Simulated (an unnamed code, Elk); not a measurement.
**Where the states of CdAu lie**

```cif
data_structure
_symmetry_space_group_name_H-M 'Pm-3m'
_symmetry_Int_Tables_number 221
_cell_length_a 3.3400
_cell_length_b 3.3400
_cell_length_c 3.3400
_cell_angle_alpha 90.000
_cell_angle_beta 90.000
_cell_angle_gamma 90.000
_cell_volume 37.26
loop_
_atom_site_label
_atom_site_type_symbol
_atom_site_symmetry_multiplicity
_atom_site_Wyckoff_symbol
_atom_site_fract_x
_atom_site_fract_y
_atom_site_fract_z
_atom_site_occupancy
Cd1 Cd 1 b 0.50000 0.50000 0.50000 1
Au1 Au 1 a 0.00000 0.00000 0.00000 1
```

The runs use the primitive cell with vectors (3.340, 0.000, 0.000), (0.000, 3.340, 0.000), (0.000, 0.000, 3.340) Å, to which the k mesh refers.

The structure is an experimental refinement, used without relaxation. It was measured hot, at 673 K.

Spin–orbit coupling is left out, though it moves levels of the heavy atoms by tenths of an eV or more.

The calculation used DFT, PBE, all-electron APW+lo, Dirac cores, scalar-relativistic bands in Elk 11.2.3 with local patches.

Settings: a Γ-centred 9×9×9 k mesh, Fermi–Dirac smearing of 0.0272 eV, R·Kmax = 8 on the mean sphere radius, lmax = 10, no spin polarisation; the unnamed code's LAPW agrees with Elk's plain run of this crystal in finding no gap (where the two part, Elk's levels and gaps are left out).

States per eV and cell, averaged over 0.6 eV, from -5.5 to 3.5 eV, with energies (bin centres) from the Fermi level; empty bins are left out. The partial columns, the largest 3 alone, are parts inside the muffin-tin spheres by angular momentum, or the part between the spheres (interstitial), summed over atoms of an element.

```json
{"E (eV)": "-5.3", "total": "2.61", "Au d": "1.84", "interstitial": "0.44", "Au s": "0.06"}
{"E (eV)": "-4.8", "total": "4.92", "Au d": "3.83", "interstitial": "0.64", "Au s": "0.05"}
{"E (eV)": "-4.2", "total": "5.10", "Au d": "4.32", "interstitial": "0.45", "Au s": "0.03"}
{"E (eV)": "-3.6", "total": "3.01", "Au d": "2.53", "interstitial": "0.24", "Au s": "0.04"}
{"E (eV)": "-3.0", "total": "0.64", "Au d": "0.37", "interstitial": "0.12", "Au s": "0.05"}
{"E (eV)": "-2.4", "total": "0.51", "Au d": "0.21", "interstitial": "0.13", "Au s": "0.07"}
{"E (eV)": "-1.9", "total": "0.56", "Au d": "0.20", "interstitial": "0.15", "Au s": "0.08"}
{"E (eV)": "-1.3", "total": "0.67", "Au d": "0.18", "interstitial": "0.22", "Au s": "0.08"}
{"E (eV)": "-0.7", "total": "0.61", "Au d": "0.14", "interstitial": "0.21", "Au s": "0.07"}
{"E (eV)": "-0.1", "total": "0.54", "Au d": "0.11", "interstitial": "0.19", "Au s": "0.06"}
{"E (eV)": "0.5", "total": "0.49", "Au d": "0.09", "interstitial": "0.18", "Au s": "0.05"}
{"E (eV)": "1.0", "total": "0.52", "Au d": "0.08", "interstitial": "0.17", "Au s": "0.09"}
{"E (eV)": "1.6", "total": "0.58", "Au d": "0.08", "interstitial": "0.18", "Au s": "0.11"}
{"E (eV)": "2.2", "total": "0.66", "Au d": "0.08", "interstitial": "0.21", "Au s": "0.13"}
{"E (eV)": "2.8", "total": "0.82", "Au d": "0.11", "interstitial": "0.28", "Au s": "0.11"}
{"E (eV)": "3.3", "total": "0.82", "Au d": "0.09", "interstitial": "0.29", "Au s": "0.09"}
```

Q: Which of the resolved shells contributes most within 0.3 eV of the Fermi level?

A: Au d, with 20 % of all states there; Au p follows with 13 %.

Q: Where is the centre of the filled Au d states between -15 eV and the top of the filled states?

A: -4.46 eV from the Fermi level.

Wall times with 2 atoms in the input: unnamed code, 8.8 s on one thread (processor not recorded). Some hosts were shared, and the unnamed code was a development build.
